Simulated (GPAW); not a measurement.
Set up this calculation in GPAW 26.7.0, as an ASE script.

```
Task                : dielectric tensor
Functional          : PBE
Potentials or basis : GPAW PAW data sets (gpaw-data 1.2.1)
Cutoff              : 650 eV
Basis               : pw
k mesh              : 6 × 6 × 5
Occupations         : fermi-dirac, width 0.001 eV
Spin                : no spin polarisation
Response ecut       : 80 eV
Maxiter             : 150
Response k mesh     : 8 × 8 × 7
Response bands      : 60
Kernels             : ["RPA"]
Coarser k mesh      : 8 × 8 × 7
```

The system is PbO (Litharge).

```
Pb O
1.0
     3.93607    0.00000    0.00000
     0.00000    3.93607    0.00000
     0.00000    0.00000    4.94229
Pb O
2 2
Direct
  0.50000 0.00000 0.76000
  0.00000 0.50000 0.24000
  0.50000 0.50000 0.00000
  0.00000 0.00000 0.00000
```

One way to write it, as run:

run.py

```python
import numpy as np
from ase import Atoms
from ase.dft.bandgap import bandgap
from ase.io import write
from gpaw import GPAW, PW
from gpaw.response.df import DielectricFunction

atoms = Atoms(['Pb', 'Pb', 'O', 'O'],
              cell=[[3.9360744706, 0.0, 0.0],
                    [0.0, 3.9360744706, 0.0],
                    [0.0, 0.0, 4.942288997]],
              scaled_positions=[[0.5, 0.0, 0.76],
                                [0.0, 0.5, 0.24],
                                [0.5, 0.5, 0.0],
                                [0.0, 0.0, 0.0]],
              pbc=True)

calc = GPAW(mode=PW(650),
            xc='PBE',
            kpts={'size': (6, 6, 5), 'gamma': True},
            occupations={'name': 'fermi-dirac', 'width': 0.001},
            nbands=33,
            convergence={'density': 1e-06},
            maxiter=150,
            txt='gpaw.txt')
atoms.calc = calc
energy = atoms.get_potential_energy()
calc.write('gs.gpw')
write('result.traj', atoms)
print(f'Energy: {energy:.6f} eV')
print('Fermi level:', round(calc.get_fermi_level(), 4), 'eV')
print(f'Gap: {bandgap(calc)[0]:.4f} eV, direct: {bandgap(calc, direct=True)[0]:.4f} eV')

for size in [(8, 8, 7)]:
    name = 'x'.join(str(n) for n in size)
    dense = calc.fixed_density(kpts={'size': size, 'gamma': True},
                               nbands=66, convergence={'bands': 60, 'eigenstates': 1e-7},
                               update_fermi_level=True, txt=f'dense-{name}.txt')
    dense.write(f'{name}.gpw', mode='all')
    df = DielectricFunction(f'{name}.gpw', frequencies=np.array([0.0]), hilbert=False, eta=0.001,
                            ecut=80, nbands=60, intraband=False, txt=f'df-{name}.txt')
    for xc in ['RPA']:
        for direction in ['x', 'y', 'z', [0, 1, 1], [1, 0, 1], [1, 1, 0]]:
            e0, e = df.get_macroscopic_dielectric_constant(xc=xc, direction=direction)
            print(f'{name} {xc} {direction}: {e0:.4f} without, {e:.4f} with local fields')
```

Potentials or basis: GPAW PAW data sets (gpaw-data 1.2.1), pw.

Run with:

```console
$ OMP_NUM_THREADS=1 python run.py
```

Results of the run:

```yaml
Band_gap_on_the_k_mesh: 1.05 eV, indirect (least direct gap 2.26 eV)
Electronic_dielectric_tensor_diagonal: 6.48, 6.48, 5.98
```

Caveat: the long-wavelength limit can be off by a per cent or two; spin-orbit coupling is left out, which as a rule narrows the gap of such compounds by several tenths of an eV; an odd mesh through Γ misses points on the zone boundary, where band edges often lie.

Wall time 6.3 min on 1 thread of Arm Neoverse V1, on a shared host, peak memory 0.61 GiB.
